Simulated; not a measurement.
Input and command of a calculation (plane waves; scalar-relativistic PAW potentials unless the input names others):

```yaml
crystal:
  lattice:
    - [-1.9883930088, 1.6378556395, 1.6378556395]
    - [1.6378556395, -1.9883930088, 1.6378556395]
    - [1.6378556395, 1.6378556395, -1.9883930088]
  atoms:
    - { symbol: Al, position: [0.0, 0.0, 0.0] }
basis:
  ecutwfc: 420
kpoints:
  mp_grid: { grid: [28, 28, 28] }
hamiltonian:
  xc: pbe
  hubbard: { sites: [{ species: Al, l: p, u_eff: 20.0 }] }
scf:
  occupations: { method: gaussian, width: 0.15 }
  max_iter: 100
output:
  forces: true
  eigenvalues: true
  stress: true
```

```bash
dft run input.yaml --threads 1 --pin off --max-ram 2560MiB --backend cpu --events-out ev --progress --plain --runs-dir out
```

Abridged log:
```
Al: projections on atomic orbitals take those of the free atom [Ne] 3s2 3p1, of charge +0.00 (hamiltonian.pseudopotentials.projection_atoms); the dataset's partial waves leave at most 3.3e-8 of an orbital's norm unspanned inside its sphere
Pseudopotentials: kind: paw
Pseudopotential: Al, paw, valence charge 3, recommended cutoff 420 eV (normal)
Functional definition: PBE
Crystal: 1 atom, lattice volume = 16.928 Å³
Basis set: ecut = 420 eV, 321 PW (Γ), exchange–correlation on 48×48×48 points (8 copies of the dense FFT grid, shifted against one another)
Bands: 6, of which v1, the nominal top of the filled ones, is band 2 counted from 1 (1 counted from 0)
Symmetry: 12 space group operations
Space group: R-3m (ITA 166), of the structure as read, at distance tolerance 2.6e-5 Å
k-points: 2045 of 21952
Initial density: superposition of atomic densities (chi_scale 0.1, normalization cell)
Initial wavefunctions: pseudopotential atomic-orbital guess
Functional: x = pbe(κ = 0.804, μ = 0.21951497), c = pbe(β = 0.06672455)
SCF iter   1: F=—  HF=-523.477976 eV  |F-HF|=—  |Δ(HF+E_count)|=         —  Δρ=1.09e-2  dr2=1.60e-2  ethr=4.88e-4  ⟨swp⟩=1.0  Hψ=142263  notcnv=0
SCF iter   2: F=—  HF=-523.780256 eV  |F-HF|=—  |Δ(HF+E_count)|=   3.02e-1  Δρ=1.08e-2  dr2=1.82e-2  ethr=4.47e-4  ⟨swp⟩=2.1  Hψ=24241  notcnv=0  defer=1
SCF iter   3: F=—  HF=-524.214608 eV  |F-HF|=—  |Δ(HF+E_count)|=   4.34e-1  Δρ=9.68e-3  dr2=1.65e-2  ethr=4.47e-4  ⟨swp⟩=2.8  Hψ=30580  notcnv=0  defer=6
SCF iter   4: F=—  HF=-524.488998 eV  |F-HF|=—  |Δ(HF+E_count)|=   2.74e-1  Δρ=2.30e-3  dr2=8.94e-4  ethr=4.47e-4  ⟨swp⟩=3.1  Hψ=31530  notcnv=0  defer=22
SCF iter   5: F=—  HF=-524.531227 eV  |F-HF|=—  |Δ(HF+E_count)|=   4.22e-2  Δρ=1.20e-3  dr2=2.16e-4  ethr=2.49e-5  ⟨swp⟩=2.7  Hψ=31302  notcnv=0  defer=54
SCF iter   6: F=—  HF=-524.531409 eV  |F-HF|=—  |Δ(HF+E_count)|=   1.82e-4  Δρ=8.30e-4  dr2=1.27e-4  ethr=6.04e-6  ⟨swp⟩=2.5  Hψ=23520  notcnv=0  defer=60
SCF iter   7: F=—  HF=-524.532181 eV  |F-HF|=—  |Δ(HF+E_count)|=   7.72e-4  Δρ=2.53e-4  dr2=1.10e-5  ethr=3.54e-6  ⟨swp⟩=2.0  Hψ=16173  notcnv=0  defer=58
SCF iter   8: F=—  HF=-524.532337 eV  |F-HF|=—  |Δ(HF+E_count)|=   1.56e-4  Δρ=7.88e-5  dr2=1.11e-6  ethr=3.06e-7  ⟨swp⟩=2.5  Hψ=16397  notcnv=0  defer=57
SCF iter   9: F=—  HF=-524.532352 eV  |F-HF|=—  |Δ(HF+E_count)|=   1.50e-5  Δρ=1.80e-5  dr2=5.98e-8  ethr=2.79e-9  ⟨swp⟩=4.4  Hψ=73800  notcnv=0
SCF iter  10: F=-524.532353 eV  HF=-524.532353 eV  |F-HF|=2.53e-9  |Δ(HF+E_count)|=   6.02e-7  Δρ=2.05e-6  dr2=7.77e-10  ethr=1.67e-9  ⟨swp⟩=5.0  Hψ=55372  notcnv=0
SCF 1 converged in 10 iterations: F = -524.532353 eV  dr2 = 7.77e-10
SCF converged after 10 iterations
Free energy (F): -524.532353 eV
Harris-Foulkes:  -524.532353 eV  (|F-HF|=2.53e-9)
Internal energy: -524.527067 eV  (E = F + TS)
E sigma→0 (E₀):  -524.529710 eV
Entropy (-TS):   -0.005286 eV (-5.286 meV/atom)
Fermi energy:    11.822534 eV
--- Forces (eV/Å), atoms counted from 1 ---
  atom   1  Al     0.00000000     0.00000000     0.00000000
--- Stress (GPa, compression-positive) ---
       56.757021      34.469742      34.469742
       34.469742      56.757021      34.469742
       34.469742      34.469742      56.757021
  P = ⅓ Tr σ = 56.7570 GPa (567.570 kbar)
Occupation matrices written to <dir>
```

**Question.** Find the fault.

**Answer.** The fault is an enormous or negative U (hamiltonian.hubbard: not typed → {"sites": [{"species": "Al", "l": "p", "u_eff": 20.0}]}, the first being the value of the sound run). Setting it back cures it. The run converged all the same, with an energy at zero smearing 12.2 eV/atom above the reference's (the Hamiltonian itself differs), pressure 56.76 GPa, largest force 0.000 eV/Å, no gap on the mesh, so convergence alone doesn't show that an input is right. A reference run from the same start on usual settings converged with pressure 18.53 GPa, largest force 0.000 eV/Å, no gap on the mesh.

The run took 35 s on 1 thread of Intel(R) Xeon(R) Platinum 8259CL CPU @ 2.50GHz (Skylake/Cascade Lake), with other jobs on the host, peak memory 0.6 GiB.